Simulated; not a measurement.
**PbSe with Cl replacing Se — gradients around a point defect**

Defect: Cl replacing Se, cell charge +1, 54 atoms; a supercell of PbSe (rock salt type, Fm-3m) built from an entry of the Crystallography Open Database (COD), with the ions relaxed around the defect (PBE).

Space group Fm-3m (No. 225); a = 18.3639 Å.

```csv
site,Wyckoff,site symmetry,x,y,z
Pb1,32f,.3m,0.3330,0.8330,0.8330
Pb2,24e,4m.m,0.5000,0.0000,0.8276
Pb6,48h,m.m2,0.8321,0.1679,0.0000
Pb27,4a,m-3m,0.0000,0.5000,0.5000
Cl,4b,m-3m,0.5000,0.0000,0.0000
Se29,48i,m.m2,0.6660,0.1660,0.0000
Se32,32f,.3m,0.8336,0.1664,0.1664
Se42,24e,4m.m,0.0000,0.5000,0.3335
```

One atom of each set is listed; the run and its k-mesh use a cell of 54 atoms with edges of 12.99, 12.99, 12.99 Å.

The numbers come from a DFT calculation (PBE, plane waves and PAW, scalar-relativistic, 420 eV cutoff, Γ-centred 2×2×2 k-points, Fermi–Dirac smearing 0.01 eV, cell charge +1).

C_Q = eQV_zz/h, which is 24.18 MHz for Q = 1 b and V_zz = 10²¹ V/m²; η = (V_xx − V_yy)/V_zz.

Moments used: Q(35Cl) = -81.12 mb. A dash for C_Q marks nuclei without such a moment.

Question: List the sites by distance from the defect with their parameters.

Answer: The run is not spin-polarised.

| site | atoms alike | distance (Å) | V_zz (10²¹ V/m²) | η | C_Q (MHz) |
| --- | --- | --- | --- | --- | --- |
| Cl | 1 | 0.00 | 0.00 | – | 0 |
| Pb2 | 6 | 3.17 | 9.95 | 0.00 | – |
| Se29 | 12 | 4.31 | 1.33 | 0.37 | – |
| Pb1 | 8 | 5.31 | 0.033 | 0.00 | – |
| Se42 | 6 | 6.12 | 3.59 | 0.00 | – |
| Pb6 | 12 | 6.83 | -1.55 | 0.18 | – |
| Se32 | 8 | 7.50 | -0.38 | 0.00 | – |
| Pb27 | 1 | 9.18 | 0.00 | – | – |

In the pure host every site is cubic and has no gradient, so all of these come from the defect and its images; values under about 0.05 can also be noise of the relaxation.

The impurity has 6 Pb at 3.17 Å.

The defect repeats with the cell of 54 atoms, so it feels its images. Pb6, Se32 and Pb27 lie about as near to a second image as to the first, so V_zz and η there (zeros too) aren't those beside a lone defect. The relaxation keeps the site symmetry m-3m of the start, so the impurity can't leave its site; a start off the site could end lower. A uniform background compensates the cell's charge. Spin–orbit coupling is left out, which by the program's warning shifts gradients at and beside heavy atoms such as Pb by some per cent, and by up to a factor of two. With a gap of 0.3 eV on this mesh, small gradients can still move by 0.1 × 10²¹ V/m² or more as the k-mesh gets denser.

The relaxation (4 steps) took 5.9 min of wall time (23 min of CPU time) and 7.6 GiB at its peak, on 4 threads of Arm Neoverse V1 (aarch64; 8 cores open to the job, memory cap 10.0 GiB, no GPU), a shared host with a load of 1.1 a core.
